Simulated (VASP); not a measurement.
# SiO2 (Quartz) (P3_121) in VASP: a series of runs, part 2 of 2

VASP 6.6.1. Earlier steps stand in the parts before.

**3. Relaxation of cell and atoms, PBEsol**

This run uses another cell than the first one, of 12.58 Å³/atom, 1.031 times its volume.

Contents of INCAR:

```
SYSTEM = SiO2
PREC     = Accurate       ! precision mode
ENCUT    = 600            ! plane-wave cutoff, eV
EDIFF    = 1E-6           ! SCF threshold, eV
ISMEAR   = 0              ! smearing method
SIGMA    = 0.03           ! smearing width, eV
LREAL    = .False.        ! projectors in reciprocal space
LASPH    = .True.         ! aspherical terms in the spheres
NELM     = 80             ! most SCF steps
ALGO     = Normal         ! electronic algorithm
ISIF     = 3              ! what is computed and relaxed
LWAVE    = .False.        ! write WAVECAR
LCHARG   = .False.        ! write CHGCAR
GGA      = PS             ! functional
IBRION   = 2              ! ionic algorithm
NSW      = 90             ! ionic steps
EDIFFG   = -0.01          ! ionic threshold
KPAR     = 4
```

Contents of KPOINTS:

```
Automatic mesh
0
Gamma
  6 6 5
  0 0 0
```

Contents of POSCAR:

```
SiO2
1.0
    4.9158000000      0.0000000000      0.0000000000
   -2.4579000000      4.2572076799      0.0000000000
    0.0000000000      0.0000000000      5.4091000000
Si O
3 6
Direct
    0.5303000000      0.0000000000      0.3333333333
    0.0000000000      0.5303000000      0.6666666667
    0.4697000000      0.4697000000      0.0000000000
    0.1462000000      0.4142000000      0.8810000000
    0.5858000000      0.7320000000      0.2143333333
    0.2680000000      0.8538000000      0.5476666667
    0.4142000000      0.1462000000      0.1190000000
    0.7320000000      0.5858000000      0.7856666667
    0.8538000000      0.2680000000      0.4523333333
```

Potentials or basis: VASP PAW PBE potentials, release 64 (Si, O).

The run is started by

```
$ cat potpaw_PBE.64/Si/POTCAR potpaw_PBE.64/O/POTCAR > POTCAR
$ mpirun -np 4 vasp_std > vasp.out
```

OUTCAR:

```text
SYSTEM = SiO2
   PREC = Accurate
   ENCUT = 600
   EDIFF = 1E-6
   ISMEAR = 0
   LREAL = .False.
   LASPH = .True.
   NELM = 80
   ISIF = 3
   GGA = PS
   IBRION = 2
   NSW = 90
   EDIFFG = -0.01

 ion  position               nearest neighbor table
   1  0.530  0.000  0.333-   5 1.61   9 1.61   7 1.61   6 1.61   3 3.06   3 3.06   2 3.06   2 3.06

   2  0.000  0.530  0.667-   6 1.61   8 1.61   4 1.61   9 1.61   3 3.06   3 3.06   1 3.06   1 3.06

   3  0.470  0.470  0.000-   7 1.61   4 1.61   5 1.61   8 1.61   1 3.06   1 3.06   2 3.06   2 3.06

   4  0.146  0.414  0.881-   3 1.61   2 1.61
   5  0.586  0.732  0.214-   1 1.61   3 1.61
   6  0.268  0.854  0.548-   2 1.61   1 1.61
   7  0.414  0.146  0.119-   3 1.61   1 1.61
   8  0.732  0.586  0.786-   2 1.61   3 1.61
   9  0.854  0.268  0.452-   1 1.61   2 1.61

  LATTYP: Found a hexagonal cell.
 ALAT       =     4.9158000000
 C/A-ratio  =     1.1003498922

[... 247 lines left out ...]
 cond. band min:       6.0689385095   @ k =   0.0000   0.0000   0.0000
 fundamental gap:      5.4426950910
 Fermi energy:         0.7490360979

 k-point     1 :       0.0000    0.0000    0.0000
  band No.  band energies     occupation
      1     -18.4477      2.00000
      2     -17.0071      2.00000
      3     -17.0071      2.00000
      4     -16.3896      2.00000
      5     -16.3810      2.00000
      6     -16.3810      2.00000
[... 973 lines left out ...]
--------------------------------------- Ionic step        7  -------------------------------------------

 number of electron      48.0000005 magnetization

 Free energy of the ion-electron system (eV)
  ---------------------------------------------------
  ext. energy  EPLUGINS =         0.00000000
  ---------------------------------------------------
  free energy    TOTEN  =       -74.02428255 eV

  energy without entropy =      -74.02428255  energy(sigma->0) =      -74.02428255

 E-fermi :   1.0180     XC(G=0):  -9.3369

 val. band max:        0.8551115997   @ k =   0.3333   0.3333   0.0000
 cond. band min:       6.5668835562   @ k =   0.0000   0.0000   0.0000
 fundamental gap:      5.7117719565
 Fermi energy:         1.0180368836

 k-point     1 :       0.0000    0.0000    0.0000
  band No.  band energies     occupation
      1     -18.4083      2.00000
      2     -16.9005      2.00000
      3     -16.9005      2.00000
      4     -16.2608      2.00000
      5     -16.2362      2.00000
      6     -16.2362      2.00000
[... 795 lines left out ...]
  FREE ENERGIE OF THE ION-ELECTRON SYSTEM (eV)
  ---------------------------------------------------
  free  energy   TOTEN  =       -74.0242825501 eV

  energy  without entropy=      -74.0242825501  energy(sigma->0) =      -74.02428255

 reached required accuracy - stopping structural energy minimisation
```

OSZICAR:

```text
N       E                     dE             d eps       ncg     rms          rms(c)
DAV:   1     0.328263929229E+03    0.32826E+03   -0.27707E+04  1566   0.172E+03
DAV:   2    -0.611934699652E+02   -0.38946E+03   -0.37908E+03  2098   0.353E+02
DAV:   3    -0.825047815482E+02   -0.21311E+02   -0.21249E+02  1836   0.929E+01
[... 48 lines left out ...]
       N       E                     dE             d eps       ncg     rms          rms(c)
DAV:   1    -0.740242795375E+02   -0.23522E-04   -0.29597E-03  1586   0.386E-01    0.161E-02
DAV:   2    -0.740242838828E+02   -0.43453E-05   -0.63517E-05  1831   0.533E-02    0.716E-03
DAV:   3    -0.740242828507E+02    0.10321E-05   -0.10713E-06  1143   0.904E-03    0.385E-03
DAV:   4    -0.740242825501E+02    0.30064E-06   -0.14716E-06  1083   0.958E-03
   7 F= -.74024283E+02 E0= -.74024283E+02  d E =-.271415E-04
```

It took 59 s on 4 MPI ranks of Intel Xeon 6975P-C (Granite Rapids), shared host; peak memory 0.3 GiB.

What came out:

* Free energy: -74.0243 eV
* Relaxed volume: 12.83 Å³/atom
* Relaxed cell: a = 4.949 Å, b = 4.949 Å, c = 5.445 Å, α = 90.00°, β = 90.00°, γ = 120.00°
* Space group after relaxing (to 0.05 Å): P3_121 (No. 152)
* Energy gained by relaxing: 4.3 meV/atom
* Ionic steps: 7
* Pressure after relaxing: 0.0 GPa
* Largest force after relaxing: 0.008 eV/Å
* Band gap on the k mesh: 5.71 eV, indirect (least direct gap 6.02 eV)

Forces in eV/Å, atoms in the order of the input:
```
Si  -0.008  0.000  0.000
Si   0.004 -0.007  0.000
Si   0.004  0.007  0.000
O   -0.006 -0.004 -0.004
O    0.006 -0.003 -0.004
O   -0.001  0.007 -0.004
O   -0.001 -0.007  0.004
O   -0.006  0.004  0.004
O    0.006  0.003  0.004
```

Step by step:
```
step  energy change (eV)  largest force (eV/Å)  pressure (GPa)  volume (Å³)
   1              0.0000                0.3017            4.60       113.20
   2              0.0445                0.3965           -6.18       119.22
   3             -0.0386                0.0140           -0.06       115.59
   4             -0.0386                0.0173            0.04       115.54
   5             -0.0387                0.0130            0.03       115.52
   6             -0.0387                0.0195            0.04       115.50
   7             -0.0387                0.0082            0.02       115.50
```

Final structure:
```cif
data_structure
_symmetry_space_group_name_H-M 'P 1'
_symmetry_Int_Tables_number 1
_cell_length_a 4.9493
_cell_length_b 4.9493
_cell_length_c 5.4446
_cell_angle_alpha 90.000
_cell_angle_beta 90.000
_cell_angle_gamma 120.000
_cell_volume 115.50
loop_
_atom_site_label
_atom_site_type_symbol
_atom_site_fract_x
_atom_site_fract_y
_atom_site_fract_z
_atom_site_occupancy
Si1 Si 0.53020 0.00000 0.33333 1
Si2 Si 0.00000 0.53020 0.66667 1
Si3 Si 0.46980 0.46980 0.00000 1
O1 O 0.14507 0.41281 0.88151 1
O2 O 0.58719 0.73227 0.21485 1
O3 O 0.26773 0.85493 0.54818 1
O4 O 0.41281 0.14507 0.11849 1
O5 O 0.73227 0.58719 0.78515 1
O6 O 0.85493 0.26773 0.45182 1
```

Levels at points of the mesh, in eV from the valence-band top:
```
           k point  band 20  band 21  band 22  band 23  band 24  band 25  band 26  band 27  band 28  band 29
(0.00, 0.00, 0.00)    -1.00    -1.00    -0.69    -0.31    -0.31     5.71     9.03     9.03     9.49     9.49
(0.50, 0.00, 0.00)    -1.09    -1.02    -0.76    -0.27    -0.04     7.94     8.71     9.39     9.42    10.25
```

Caveat: the PAW data sets were made with another functional, which shifts forces and pressure a little; an odd mesh through Γ misses points on the zone boundary, where band edges often lie. Zero-point motion and thermal expansion aren't in these numbers.
